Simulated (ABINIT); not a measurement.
# InP (F-43m) in ABINIT: further runs, part 2 of 2

ABINIT 10.8.3 (patched build). The steps go on from the part before.

**4. Equation of state, LDA**

File run.abi:

```
# Datasets: one volume each
ndtset 7
getwfk -1
scalecart1 3*0.9795861087
scalecart2 3*0.9864848297
scalecart3 3*0.9932883884
scalecart4 3*1.0000000000
scalecart5 3*1.0066227096
scalecart6 3*1.0131594038
scalecart7 3*1.0196128224

# Pseudopotentials
pp_dirpath "./"
pseudos "In.LDA_PW-JTH.xml, P.LDA_PW-JTH.xml"

# Structure
acell 3*1.0
rprim
     0.0000000000     5.5378424082     5.5378424082
     5.5378424082     0.0000000000     5.5378424082
     5.5378424082     5.5378424082     0.0000000000
ntypat 2
znucl 49 15
natom 2
typat 1 2
xred
     0.0000000000     0.0000000000     0.0000000000
     0.7500000000     0.7500000000     0.7500000000

# Plane-wave basis
ecut 408.170794 eV
pawecutdg 30.0

# k points
kptopt 1
ngkpt 8 8 8
nshiftk 1
shiftk 0.0 0.0 0.0

# Exchange and correlation
ixc 7

# Bands and occupations
nband 13
occopt 3
tsmear 0.05 eV

# SCF cycle
nstep 100
tolvrs 1.0e-9

# Output
iomode 3
prtwf 1
prtden 0
prteig 0
prtebands 0
enunit 2
```

Potentials or basis: JTH PAW LDA v2.0.

Started as:

```
> abinit run.abi > log 2>&1
```

Results (log left out):

| Item | Value |
| --- | --- |
| Equilibrium volume | 24.72 Å³/atom |
| Bulk modulus | 71 GPa |
| Pressure derivative of the bulk modulus | 5.0 |

Energy against volume, from the lowest point:
| volume (Å³/atom) | energy (meV/atom) |
| --- | --- |
| 23.657 | 11.08 |
| 24.160 | 2.94 |
| 24.663 | 0.00 |
| 25.167 | 1.63 |
| 25.670 | 7.39 |
| 26.173 | 16.66 |
| 26.677 | 29.18 |

Caveat: the cutoff is too short for stress, so the log's stress isn't used; pressures at fixed basis lie under the slope of the energies.

**5. Band structure, PBE**

File run.abi:

```
# Datasets: ground state, then fixed potential
ndtset 2

# Pseudopotentials
pp_dirpath "./"
pseudos "In.GGA_PBE-JTH_sp.xml, P.GGA_PBE-JTH.xml"

# Structure
acell 3*1.0 Angstrom
rprim
     0.0000000000     2.9305000000     2.9305000000
     2.9305000000     0.0000000000     2.9305000000
     2.9305000000     2.9305000000     0.0000000000
ntypat 2
znucl 49 15
natom 2
typat 1 2
xred
     0.0000000000     0.0000000000     0.0000000000
     0.7500000000     0.7500000000     0.7500000000

# Plane-wave basis
ecut 20.0
pawecutdg 40.0

# Exchange and correlation
ixc 11

# Bands and occupations
occopt 3
tsmear 0.00183747

# SCF cycle
nstep 100

# Output
iomode 3
prtwf 0
prteig 0
prtebands 0
prtden1 1

# Dataset 1
kptopt1 1
ngkpt1 8 8 8
nshiftk1 1
shiftk1 0.0 0.0 0.0
nband1 8
tolvrs1 1.0e-9

# Dataset 2: bands along G-X-W-K-G-L-U-W-L-K
iscf2 -2
getden2 1
nband2 12
nbdbuf2 2
tolwfr2 1.0e-12
kptopt2 -9
ndivsm2 8
prteig2 1
kptbounds2
     0.0000000000     0.0000000000     0.0000000000
     0.5000000000     0.0000000000     0.5000000000
     0.5000000000     0.2500000000     0.7500000000
     0.3750000000     0.3750000000     0.7500000000
     0.0000000000     0.0000000000     0.0000000000
     0.5000000000     0.5000000000     0.5000000000
     0.6250000000     0.2500000000     0.6250000000
     0.5000000000     0.2500000000     0.7500000000
     0.5000000000     0.5000000000     0.5000000000
     0.3750000000     0.3750000000     0.7500000000
```

Potentials or basis: JTH PAW PBE v2.0 sp.

Started as:

```
> abinit run.abi > log 2>&1
```

run.abo:

```text
.Version 10.8.3 of ABINIT
 DATASET    1 : space group F-4 3 m (#216); Bravais cF (face-center cubic)
================================================================================
 Values of the parameters that define the memory need for DATASET  1.
     intxc =       0    ionmov =       0      iscf =      17    lmnmax =      13
     lnmax =       5     mgfft =      32  mpssoang =       3    mqgrid =    3001
     natom =       2  nloc_mem =       2    nspden =       1   nspinor =       1
    nsppol =       1      nsym =      24    n1xccc =       1    ntypat =       2
    occopt =       3   xclevel =       2
       mpw =        1475          nfft =       32768          nkpt =          29
 PAW method is used; the additional fine FFT grid is defined by:
   mgfftf=        48    nfftf =    110592
================================================================================
================================================================================

 DATASET    2 : space group F-4 3 m (#216); Bravais cF (face-center cubic)
================================================================================
 Values of the parameters that define the memory need for DATASET  2.
     intxc =       0    ionmov =       0      iscf =      -2    lmnmax =      13
     lnmax =       5     mgfft =      32  mpssoang =       3    mqgrid =    3001
     natom =       2  nloc_mem =       2    nspden =       1   nspinor =       1
[... 1064 lines left out ...]
  -0.34764    0.03509    0.06125    0.06125    0.13629    0.21062    0.23757    0.23757
   0.37725    0.41147    0.41394    0.49159
 kpt#   6, nband= 12, wtk=  1.00000, kpt=  0.1087  0.0000  0.1087 (reduced coord)
  -0.34555    0.02339    0.05635    0.05635    0.14710    0.20474    0.24472    0.24472
[... 386 lines left out ...]
  -0.28037   -0.13040   -0.04358    0.01083    0.16924    0.25365    0.31542    0.32068
   0.38912    0.42722    0.52465    0.55380
 kpt# 136, nband= 12, wtk=  1.00000, kpt=  0.4018  0.4018  0.6964 (reduced coord)
  -0.27816   -0.13064   -0.04804    0.00778    0.16657    0.25331    0.32533    0.32559
   0.38279    0.42578    0.53932    0.56338
 kpt# 137, nband= 12, wtk=  1.00000, kpt=  0.3929  0.3929  0.7143 (reduced coord)
  -0.27621   -0.13138   -0.05059    0.00499    0.16388    0.24928    0.33388    0.33520
   0.37736    0.42582    0.54897    0.57594
 kpt# 138, nband= 12, wtk=  1.00000, kpt=  0.3839  0.3839  0.7321 (reduced coord)
  -0.27469   -0.13241   -0.05125    0.00254    0.16140    0.24288    0.34373    0.34386
   0.37384    0.42775    0.55178    0.58915
 kpt# 139, nband= 12, wtk=  1.00000, kpt=  0.3750  0.3750  0.7500 (reduced coord)
  -0.27376   -0.13337   -0.05022    0.00046    0.15926    0.23526    0.35064    0.35070
   0.37551    0.43194    0.54880    0.58407

== END DATASET(S) ==============================================================
================================================================================

 -outvars: echo values of variables after computation  --------
            acell      1.8897261259E+00  1.8897261259E+00  1.8897261259E+00 Bohr
           etotal1    -8.7485914524E+00
            fcart1     1.2155660196E-29 -1.2155660196E-29  1.2155660196E-29
                      -1.2155660196E-29  1.2155660196E-29 -1.2155660196E-29
            rprim      0.0000000000E+00  2.9305000000E+00  2.9305000000E+00
                       2.9305000000E+00  0.0000000000E+00  2.9305000000E+00
                       2.9305000000E+00  2.9305000000E+00  0.0000000000E+00
           strten1    -1.9384497238E-04 -1.9384497238E-04 -1.9384497238E-04
                       0.0000000000E+00  0.0000000000E+00  0.0000000000E+00
           xangst      0.0000000000E+00  0.0000000000E+00  0.0000000000E+00
                       4.3957500000E+00  4.3957500000E+00  4.3957500000E+00
             xred      0.0000000000E+00  0.0000000000E+00  0.0000000000E+00
                       7.5000000000E-01  7.5000000000E-01  7.5000000000E-01
 Calculation completed.
```

What came out:

| Item | Value |
| --- | --- |
| Free energy | -238.0613 eV |
| Band gap on the k mesh | 0.80 eV, direct |
| Valence electrons inside the program's atomic spheres | In 2.39; P 1.59 |

Levels at the corners of the path, in eV from the valence-band top:
| point | band 1 | band 2 | band 3 | band 4 | band 5 | band 6 | band 7 | band 8 |
| --- | --- | --- | --- | --- | --- | --- | --- | --- |
| Γ | -11.50 | 0.00 | 0.00 | 0.00 | 0.80 | 4.14 | 4.14 | 4.14 |
| X | -9.36 | -5.73 | -2.31 | -2.31 | 1.78 | 2.30 | 9.34 | 9.63 |
| W | -9.31 | -5.56 | -2.98 | -2.89 | 4.34 | 4.46 | 5.64 | 6.24 |
| K | -9.39 | -5.57 | -3.31 | -1.93 | 2.39 | 4.46 | 7.60 | 7.60 |
| Γ | -11.50 | 0.00 | 0.00 | 0.00 | 0.80 | 4.14 | 4.14 | 4.14 |
| L | -9.99 | -5.71 | -0.96 | -0.96 | 1.56 | 4.84 | 4.84 | 7.19 |
| U | -9.39 | -5.57 | -3.31 | -1.93 | 2.39 | 4.46 | 7.60 | 7.60 |
| W | -9.31 | -5.56 | -2.98 | -2.89 | 4.34 | 4.46 | 5.64 | 6.24 |
| L | -9.99 | -5.71 | -0.96 | -0.96 | 1.56 | 4.84 | 4.84 | 7.19 |
| K | -9.39 | -5.57 | -3.31 | -1.93 | 2.39 | 4.46 | 7.60 | 7.60 |

Caveat: the cutoff is too short for stress, so the log's stress isn't used; spin-orbit coupling is left out, which moves the levels of the heavy elements; this set keeps more shells in the core, which shifts pressures and gaps.

**6. The runs side by side**

```csv
task,level,potentials or basis,cutoff (eV),fine-grid cutoff,V0 of scaled cells (Å³/atom),B0 (GPa)
equation of state,PBE+D3,JTH PAW PBE v2.0,544,1088.46 eV,25.94,62
equation of state,revPBE,JTH PAW PBE v2.0,544,1088.46 eV,-,-
equation of state,LDA,JTH PAW LDA v2.0,408,816.342 eV,24.72,71
band structure,PBE,JTH PAW PBE v2.0 sp,544,1088.46 eV,-,-
```

Alike in all rows: no spin polarisation; cell as given; k mesh 8 × 8 × 8; smearing fermi-dirac 0.05 eV.

Caveats: pressures at fixed basis lie under the slope of the energies (some runs); the minimum lies near or beyond the end of the volumes run (some runs); the PAW data sets were made with another functional, which shifts forces and pressure a little (some runs); spin-orbit coupling is left out, which moves the levels of the heavy elements (some runs); this set keeps more shells in the core, which shifts pressures and gaps (some runs).

Total energies depend on the potentials used, so only differences within one code and one set of settings carry meaning.

**7. Comparison with measurements**

Step 2. Against the measured bulk modulus of InP, 71 GPa (a printed reference work, data compilation), the calculated 62 GPa is off by -13.2 %. The fit is for a static lattice scaled at fixed shape and fixed fractional positions.

Step 4. Measured bulk modulus of InP: 71 GPa (a printed reference work, data compilation). This calculation gives 71 GPa (-0.4 %). The fit is for a static lattice scaled at fixed shape and fixed fractional positions.

Step 5. Measured gap of InP: 1.4236 eV (direct; 1.6 K; a printed reference work, data compilation). This calculation gives 0.80 eV (-0.62 eV). Spin-orbit coupling on In is left out. The value is that of PBE, without temperature or zero-point motion. Semilocal functionals fall short of measured gaps as a rule.
